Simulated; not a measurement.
**GeS2: a one-atom displacement scan**

The task, for GeS2: map the energy as atom 3 (S) is pushed off its site.

Computed with an electronic-structure code (DFT PBEsol, scalar-relativistic, plane waves, PAW, unless a step's input says otherwise).

1 further run of the same task is left out (it didn't finish).

### Step 1. The system as given

The structure is tetragonal, space group P4_2/nmc (No. 137). The conventional cell has a = 3.471 Å, b = 3.471 Å, c = 11.070 Å, α = 90.00°, β = 90.00°, γ = 90.00°. Ge (site symmetry -4m2) is surrounded by 4 S at 2.24 Å. Around S (site symmetry 2mm) lie 2 Ge at 2.24 Å.

Structure file:

```
CELL_PARAMETERS angstrom
3.47058 0.00000 0.00000
0.00000 3.47058 0.00000
0.00000 0.00000 11.07014
ATOMIC_POSITIONS crystal
Ge 0.00000 0.00000 0.50000
Ge 0.50000 0.50000 0.00000
S 0.00000 0.50000 0.87170
S 0.00000 0.50000 0.37170
S 0.50000 0.00000 0.62830
S 0.50000 0.00000 0.12830
```

It goes back to an entry of the Materials Project, which need not be the stable form.

It is the result of an earlier relaxation at this level (volume 22.22 Å³/atom; gap on the mesh: 1.01 eV).

### Step 2. The reference cell

The reference gives a free energy of -12048.3535 eV, pressure 0.00 GPa, largest force 0.000 eV/Å and gap on the mesh 1.01 eV. It was computed beforehand with the settings of the runs below.

### Step 3. Next: a one-atom displacement scan

Atom 3 (S) is moved by x along the Cartesian unit vector (0.000, 1.000, 0.000); the cell and all other atoms stay fixed. Forces below are components along that vector, summed over the moved atoms. In a periodic cell its images move with it.

### Step 4. x = -0.600 Å

input.yaml

```yaml
crystal:
  lattice:
    - [3.470578854, 0.0, 0.0]
    - [0.0, 3.470578854, 0.0]
    - [0.0, 0.0, 11.070139553]
  atoms:
    - { symbol: Ge, position: [0.0, 0.0, 0.5] }
    - { symbol: Ge, position: [0.5, 0.5, 0.0] }
    - { symbol: S, position: [0.0, 0.3271181768, 0.8716955359] }
    - { symbol: S, position: [0.0, 0.5, 0.3716955359] }
    - { symbol: S, position: [0.5, 0.0, 0.6283044641] }
    - { symbol: S, position: [0.5, 0.0, 0.1283044641] }
basis:
  ecutwfc: 420
kpoints:
  mp_grid: { grid: [8, 8, 4] }
hamiltonian:
  xc: pbesol
scf:
  occupations: { method: gaussian, width: 0.05 }
output:
  forces: true
  stress: true
  eigenvalues: true
```

Started as:

```console
$ dft run input.yaml --threads 1 --pin off --max-ram 2560MiB --backend cpu --events-out ev --progress --plain --runs-dir out
```

### Step 5. At x = 0.480 Å

Changes to input.yaml since step 4:

```diff
@@ -8,3 +8,3 @@
     - { symbol: Ge, position: [0.5, 0.5, 0.0] }
-    - { symbol: S, position: [0.0, 0.3271181768, 0.8716955359] }
+    - { symbol: S, position: [0.0, 0.6383054586, 0.8716955359] }
     - { symbol: S, position: [0.0, 0.5, 0.3716955359] }
```

### Step 6. x = -0.360 Å

Changes to input.yaml since step 5:

```diff
@@ -8,3 +8,3 @@
     - { symbol: Ge, position: [0.5, 0.5, 0.0] }
-    - { symbol: S, position: [0.0, 0.6383054586, 0.8716955359] }
+    - { symbol: S, position: [0.0, 0.3962709061, 0.8716955359] }
     - { symbol: S, position: [0.0, 0.5, 0.3716955359] }
```

### Step 7. Point x = 0.240 Å

Changes to input.yaml since step 6:

```diff
@@ -8,3 +8,3 @@
     - { symbol: Ge, position: [0.5, 0.5, 0.0] }
-    - { symbol: S, position: [0.0, 0.3962709061, 0.8716955359] }
+    - { symbol: S, position: [0.0, 0.5691527293, 0.8716955359] }
     - { symbol: S, position: [0.0, 0.5, 0.3716955359] }
@@ -24 +24,5 @@
   eigenvalues: true
+  write_density: true
+  write_potential: true
+  elf: true
+  volumetric_format: npy
```

### Step 8. At x = -0.120 Å

Changes to input.yaml since step 7:

```diff
@@ -8,3 +8,3 @@
     - { symbol: Ge, position: [0.5, 0.5, 0.0] }
-    - { symbol: S, position: [0.0, 0.5691527293, 0.8716955359] }
+    - { symbol: S, position: [0.0, 0.4654236354, 0.8716955359] }
     - { symbol: S, position: [0.0, 0.5, 0.3716955359] }
@@ -24,5 +24 @@
   eigenvalues: true
-  write_density: true
-  write_potential: true
-  elf: true
-  volumetric_format: npy
```

### Step 9. Point x = 0.540 Å

Changes to input.yaml since step 8:

```diff
@@ -8,3 +8,3 @@
     - { symbol: Ge, position: [0.5, 0.5, 0.0] }
-    - { symbol: S, position: [0.0, 0.4654236354, 0.8716955359] }
+    - { symbol: S, position: [0.0, 0.6555936409, 0.8716955359] }
     - { symbol: S, position: [0.0, 0.5, 0.3716955359] }
```

### Step 10. At x = 0.420 Å

Changes to input.yaml since step 9:

```diff
@@ -8,3 +8,3 @@
     - { symbol: Ge, position: [0.5, 0.5, 0.0] }
-    - { symbol: S, position: [0.0, 0.6555936409, 0.8716955359] }
+    - { symbol: S, position: [0.0, 0.6210172763, 0.8716955359] }
     - { symbol: S, position: [0.0, 0.5, 0.3716955359] }
```

(Steps that only read results are left out.)

Before running it: what results should come out?

**Answer**, as computed:

| quantity | value |
| --- | --- |
| force constant along x, from the points at -0.120, 0 and 0.240 Å | 1.47 eV/Å² |

The restoring force grows by 1.47 eV/Å per Å near the site; for the mass of S against a rigid frame that is a vibration of about 112 cm⁻¹. The step of 0.24 Å is wide, so anharmonic terms mix in. No sampled point lies below the undisturbed cell. The gap on the mesh stays between 0.73 and 1.02 eV.

Timing: 9 of the runs behind this (inputs of 6 atoms; 1 unconverged or failed) lasted 13 to 80 s of wall time each (median 31 s), on one thread of Arm Neoverse V2. The hosts were shared, so the times are rough. The program was a development build.
